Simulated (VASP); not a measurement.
# Bi2Te3 (Tellurobismuthite) (R-3m) in VASP: further runs

The runs below take Bi2Te3 (Tellurobismuthite) through relaxation of cell and atoms, relaxation of shape and atoms at fixed volume, with PBEsol, PBE+D3(BJ).

All numbers are computed with VASP 6.6.1; they aren't measurements. Logs are shortened: lines on timing, memory, paths and dates and some standing lists are left out, and cuts for length are marked.

### Step 1. The crystal as given

It takes space group R-3m (No. 166, trigonal). Conventional cell: a = 4.386 Å, b = 4.386 Å, c = 30.497 Å, α = 90.00°, β = 90.00°, γ = 120.00°. Bi (site symmetry 3m) is surrounded by 6 Te at 3.07 to 3.25 Å. Te (site symmetry -3m) is surrounded by 6 Bi at 3.25 Å. Te (site symmetry 3m) has 3 Bi at 3.07 Å as nearest neighbours.

### Step 2. Relaxation of cell and atoms, PBEsol

INCAR

```
PREC     = Accurate       # precision mode
ENCUT    = 600            # plane-wave cutoff, eV
EDIFF    = 1E-6           # SCF threshold, eV
ISMEAR   = 0              # smearing method
SIGMA    = 0.03           # smearing width, eV
LREAL    = False          # projectors in reciprocal space
LASPH    = True           # aspherical terms in the spheres
NELM     = 80             # most SCF steps
ALGO     = Normal         # electronic algorithm
ISIF     = 3              # what is computed and relaxed
LWAVE    = False          # write WAVECAR
LCHARG   = False          # write CHGCAR
GGA      = PS             # functional
IBRION   = 2              # ionic algorithm
NSW      = 90             # ionic steps
EDIFFG   = -0.01          # ionic threshold
KPAR     = 4
```

KPOINTS

```
Automatic mesh
0
Gamma
  7 7 7
```

POSCAR

```
Bi2Te3
1.0
    2.1930000000      1.2661291403     10.1656666667
   -2.1930000000      1.2661291403     10.1656666667
    0.0000000000     -2.5322582807     10.1656666667
Bi Te
2 3
Direct
    0.4000000000      0.4000000000      0.4000000000
    0.6000000000      0.6000000000      0.6000000000
    0.0000000000      0.0000000000      0.0000000000
    0.2095000000      0.2095000000      0.2095000000
    0.7905000000      0.7905000000      0.7905000000
```

Potentials or basis: VASP PAW PBE potentials, release 64 (Bi_d, Te).

Run with:

```bash
> cat potpaw_PBE.64/Bi_d/POTCAR potpaw_PBE.64/Te/POTCAR > POTCAR
> mpirun -np 4 vasp_std > vasp.out
```

OUTCAR:

```text
PREC = Accurate
   ENCUT = 600
   EDIFF = 1E-6
   ISMEAR = 0
   LREAL = False
   LASPH = True
   NELM = 80
   ISIF = 3
   GGA = PS
   IBRION = 2
   NSW = 90
   EDIFFG = -0.01

 ion  position               nearest neighbor table
   1  0.400  0.400  0.400-   5 3.07   5 3.07   5 3.07   3 3.25   3 3.25   3 3.25
   2  0.600  0.600  0.600-   4 3.07   4 3.07   4 3.07   3 3.25   3 3.25   3 3.25
   3  0.000  0.000  0.000-   2 3.25   1 3.25   2 3.25   2 3.25   1 3.25   1 3.25
   4  0.209  0.209  0.209-   2 3.07   2 3.07   2 3.07   5 3.64   5 3.64   5 3.64
   5  0.791  0.791  0.791-   1 3.07   1 3.07   1 3.07   4 3.64   4 3.64   4 3.64

  LATTYP: Found a trigonal (rhomboedric) cell.
 ALAT       =    10.4763118882
 COS(alpha) =     0.9123624111

  Lattice vectors:

 A1 = (   2.1930000000,   1.2661291403,  10.1656666667)
 A2 = (  -2.1930000000,   1.2661291403,  10.1656666667)
 A3 = (   0.0000000000,  -2.5322582807,  10.1656666667)

Analysis of symmetry for initial positions (statically):
=====================================================================
 Subroutine PRICEL returns:
 Original cell was already a primitive cell.

 Routine SETGRP: Setting up the symmetry group for a
 trigonal (rhombohedral) supercell.

 Subroutine GETGRP returns: Found 12 space group operations
 (whereof 12 operations were pure point group operations)
 out of a pool of 12 trial point group operations.

The static configuration has the point symmetry D_3d.

Analysis of symmetry for dynamics (positions and initial velocities):
=====================================================================
 Subroutine PRICEL returns:
 Original cell was already a primitive cell.

 Routine SETGRP: Setting up the symmetry group for a
 trigonal (rhombohedral) supercell.

 Subroutine GETGRP returns: Found 12 space group operations
 (whereof 12 operations were pure point group operations)
 out of a pool of 12 trial point group operations.

The dynamic configuration has the point symmetry D_3d.

 Subroutine INISYM returns: Found 12 space group operations
 (whereof 12 operations are pure point group operations),
 and found     1 'primitive' translations

----------------------------------------------------------------------------------------

                                     Primitive cell

  volume of cell :     169.3572

  direct lattice vectors                    reciprocal lattice vectors
     2.193000000  1.266129140 10.165666667     0.227998176  0.131634808  0.032790111
    -2.193000000  1.266129140 10.165666667    -0.227998176  0.131634808  0.032790111
     0.000000000 -2.532258281 10.165666667     0.000000000 -0.263269617  0.032790111

  length of vectors
    10.476311888 10.476311888 10.476311888     0.265303755  0.265303755  0.265303755

  position of ions in fractional coordinates (direct lattice)
     0.400000000  0.400000000  0.400000000
     0.600000000  0.600000000  0.600000000
     0.000000000  0.000000000  0.000000000
     0.209500000  0.209500000  0.209500000
     0.790500000  0.790500000  0.790500000

  ion indices of the primitive-cell ions
   primitive index   ion index
                 1           1
                 2           2
                 3           3
                 4           4
                 5           5

----------------------------------------------------------------------------------------

 KPOINTS: Automatic mesh

Automatic generation of k-mesh.
 Grid dimensions read from file:
 generate k-points for:    7    7    7

 Generating k-lattice:

  Cartesian coordinates                     Fractional coordinates (reciprocal lattice)
     0.032571168  0.018804973  0.004684302     0.142857143  0.000000000  0.000000000
    -0.032571168  0.018804973  0.004684302     0.000000000  0.142857143  0.000000000
     0.000000000 -0.037609945  0.004684302     0.000000000  0.000000000  0.142857143

  Length of vectors
     0.037900536  0.037900536  0.037900536

  Shift w.r.t. Gamma in fractional coordinates (k-lattice)
     0.000000000  0.000000000  0.000000000

 Subroutine IBZKPT returns following result:
 ===========================================

 Found     44 irreducible k-points:

 Following reciprocal coordinates:
            Coordinates               Weight
  0.000000  0.000000  0.000000      1.000000
  0.142857  0.000000  0.000000      6.000000
  0.285714  0.000000  0.000000      6.000000
  0.428571  0.000000  0.000000      6.000000
  0.142857  0.142857  0.000000      6.000000
  0.285714  0.142857  0.000000     12.000000
[... 16 lines left out ...]
  0.285714  0.285714  0.142857      6.000000
  0.428571  0.285714  0.142857     12.000000
 [... further k-points ...]
   k-points           NKPTS =     44   k-points in BZ     NKDIM =     44   number of bands    NBANDS=     28
   number of dos      NEDOS =    301   number of ions     NIONS =      5
   total plane-waves  NPLWV = 592704
   dimension x,y,z NGX =    84 NGY =   84 NGZ =   84
   dimension x,y,z NGXF=   168 NGYF=  168 NGZF=  168
   ions per type =               2   3
   NGX,Y,Z   is equivalent  to a cutoff of  13.33, 13.33, 13.33 a.u.
   NGXF,Y,Z  is equivalent  to a cutoff of  26.66, 26.66, 26.66 a.u.
 SYSTEM =  unknown system
   PREC   = accura    normal or accurate (medium, high low for compatibility)
   ISTART =      0    job   : 0-new  1-cont  2-samecut
   ICHARG =      2    charge: 1-file 2-atom 10-const
   ISPIN  =      1    spin polarized calculation?
   LNONCOLLINEAR =      F non collinear calculations
   LSORBIT =      F    spin-orbit coupling
   LASPH  =      T    aspherical Exc in radial PAW
   ENCUT  =  600.0 eV  44.10 Ry    6.64 a.u.  20.92 20.92 20.92*2*pi/ulx,y,z
   NELM   =     80;   NELMIN=  2; NELMDL= -5     # of ELM steps
   EDIFF  = 0.1E-05   stopping-criterion for ELM
   LREAL  =      F    real-space projection
   EDIFFG = -.1E-01   stopping-criterion for IOM
   NSW    =     90    number of steps for IOM
   IBRION =      2    ionic relax: 0-MD 1-quasi-New 2-CG
   NFREE  =      1    steps in history (QN), initial steepest desc. (CG)
   ISIF   =      3    stress and relaxation
   ISYM   =      2    0-nonsym 1-usesym 2-fastsym
   POTIM  = 0.5000    time-step for ionic-motion
   TEBEG  =    0.0;   TEEND  =   0.0 temperature during run
   PSTRESS=    0.0 pullay stress
   NELECT =      48.0000    total number of electrons
   NUPDOWN=      -1.0000    fix difference up-down
   EMIN   =  10.00;   EMAX   =-10.00  energy-range for DOS
   EFERMI =   0.00;   METHOD = LEGACY
   ISMEAR =     0;   SIGMA  =   0.03  broadening in eV -4-tet -1-fermi 0-gaus
   EFERMI_NEDOS =   21; number of points for ismear=-14 and -15
   IALGO  =     38    algorithm
   IMIX   =      4    mixing-type and parameters
     AMIX     =   0.40;   BMIX     =  1.00
     AMIX_MAG =   1.60;   BMIX_MAG =  1.00
  volume/ion in A,a.u.               =      33.87       228.58
  Fermi-wavevector in a.u.,A,eV,Ry     =   1.075360  2.032136 15.733774  1.156400
  Thomas-Fermi vector in A             =   2.211215
   LORBIT       =      0    0 simple, 1 ext, 2 COOP (PROOUT), +10 PAW based schemes
   GGA     = PS    functional components
   LHFCALC =     F    Hartree Fock is set to
   AEXX    =    0.0000 exact exchange contribution
   IVDW    =     0    specifies the selected vdW correction
   LEPSILON=     F    determine dielectric tensor
   LRPA    =     F    only Hartree local field effects (RPA)
 conjugate gradient relaxation of ions
 non-spin polarized calculation
 Gauss-broadening in eV      SIGMA  =   0.03
  energy-cutoff  :      600.00
  volume of cell :      169.36
 maximum number of plane-waves:      5672
   NGX = 41   NGY = 41   NGZ = 41

--------------------------------------- Ionic step        1  -------------------------------------------

 number of electron      48.0000002 magnetization

 Free energy of the ion-electron system (eV)
  ---------------------------------------------------
  ext. energy  EPLUGINS =         0.00000000
  ---------------------------------------------------
  free energy    TOTEN  =       -20.29339832 eV

  energy without entropy =      -20.29339832  energy(sigma->0) =      -20.29339832

------------------------ aborting loop because EDIFF is reached ----------------------------------------

  FORCE on cell =-STRESS in cart. coord.  units (eV):
  Direction    XX          YY          ZZ          XY          YZ          ZX
  --------------------------------------------------------------------------------------
  -------------------------------------------------------------------------------------
  Total       -0.4903550     -0.4903550     -0.8027779      0.0000000      0.0000000      0.0000000
  in kB       -4.6389262     -4.6389262     -7.5945532      0.0000000      0.0000000      0.0000000
  external PRESSURE =      -5.6241352 kB  Pullay stress =       0.0000000 kB
[... 141 lines left out ...]
  energy  without entropy=      -20.2972039206  energy(sigma->0) =      -20.29720392

--------------------------------------- Ionic step        5  -------------------------------------------

 number of electron      47.9999998 magnetization

 Free energy of the ion-electron system (eV)
  ---------------------------------------------------
  ext. energy  EPLUGINS =         0.00000000
  ---------------------------------------------------
  free energy    TOTEN  =       -20.29738325 eV

  energy without entropy =      -20.29738325  energy(sigma->0) =      -20.29738325

 E-fermi :   6.2779     XC(G=0):  -9.5328

 val. band max:        6.1785998611   @ k =   0.0000   0.0000   0.0000
 cond. band min:       6.3771221569   @ k =   0.0000   0.0000   0.0000
 fundamental gap:      0.1985222958
 Fermi energy:         6.2778685447

 k-point     1 :       0.0000    0.0000    0.0000
  band No.  band energies     occupation
      1     -16.9370      2.00000
      2     -16.9370      2.00000
      3     -16.9354      2.00000
      4     -16.9354      2.00000
      5     -16.9272      2.00000
      6     -16.9257      2.00000
[... 733 lines left out ...]
     27       8.0192      0.00000
     28       8.4952      0.00000

 [... further k-points ...]
[... 5 lines left out ...]
  --------------------------------------------------------------------------------------
  -------------------------------------------------------------------------------------
  Total        0.0030178      0.0030178      0.0048326      0.0000000     -0.0000000      0.0000000
  in kB        0.0288234      0.0288234      0.0461570      0.0000000     -0.0000000      0.0000000
  external PRESSURE =       0.0346012 kB  Pullay stress =       0.0000000 kB
[... 20 lines left out ...]
  FREE ENERGIE OF THE ION-ELECTRON SYSTEM (eV)
  ---------------------------------------------------
  free  energy   TOTEN  =       -20.2973832485 eV

  energy  without entropy=      -20.2973832467  energy(sigma->0) =      -20.29738325

 reached required accuracy - stopping structural energy minimisation
```

Wall time 15 min (4 MPI ranks of AMD EPYC 9R45 (Zen 5), shared host); peak memory 1.2 GiB.

Results:

```yaml
Free_energy: -20.2974 eV
Relaxed_volume: 33.55 Å³/atom
Relaxed_cell: a = 10.396 Å, b = 10.396 Å, c = 10.396 Å, α = 24.34°, β = 24.34°, γ = 24.34°
Space_group_after_relaxing_to_0.05_Å: R-3m (No. 166)
Energy_gained_by_relaxing: 0.8 meV/atom
Ionic_steps: 5
Pressure_after_relaxing: 0.0 GPa
Band_gap_on_the_k_mesh: 0.20 eV, direct
```

Forces in eV/Å, atoms in the order of the input:
```
Bi   0.000  0.000 -0.003
Bi   0.000  0.000  0.003
Te   0.000  0.000  0.000
Te   0.000  0.000  0.001
Te   0.000  0.000 -0.001
```

The path:
```
step  energy change (eV)  largest force (eV/Å)  pressure (GPa)  volume (Å³)
   1              0.0000                0.0965           -0.56       169.36
   2             -0.0020                0.0535            0.43       166.46
   3             -0.0036                0.0134            0.02       167.61
   4             -0.0038                0.0104            0.02       167.65
   5             -0.0040                0.0028            0.00       167.75
```

Final structure:
```xyz
5
Lattice="2.1914 1.2652 10.0839 -2.1914 1.2652 10.0839 0.0000 -2.5304 10.0839" Properties=species:S:1:pos:R:3 pbc="T T T"
Bi    0.0000    0.0000   12.0999
Bi    0.0000    0.0000   18.1517
Te    0.0000    0.0000    0.0000
Te    0.0000    0.0000    6.3418
Te    0.0000    0.0000   23.9097
```

Levels at points of the mesh, in eV from the valence-band top:
```
           k point  band 21  band 22  band 23  band 24  band 25  band 26  band 27  band 28
(0.00, 0.00, 0.00)    -1.75    -0.89    -0.89     0.00     0.20     0.61     0.61     1.91
```

Caveat: the PAW data sets were made with another functional, which shifts forces and pressure a little; spin-orbit coupling is left out, which as a rule narrows the gap of such compounds by several tenths of an eV; an odd mesh through Γ misses points on the zone boundary, where band edges often lie.

(Part 1 of 2 ends here.)
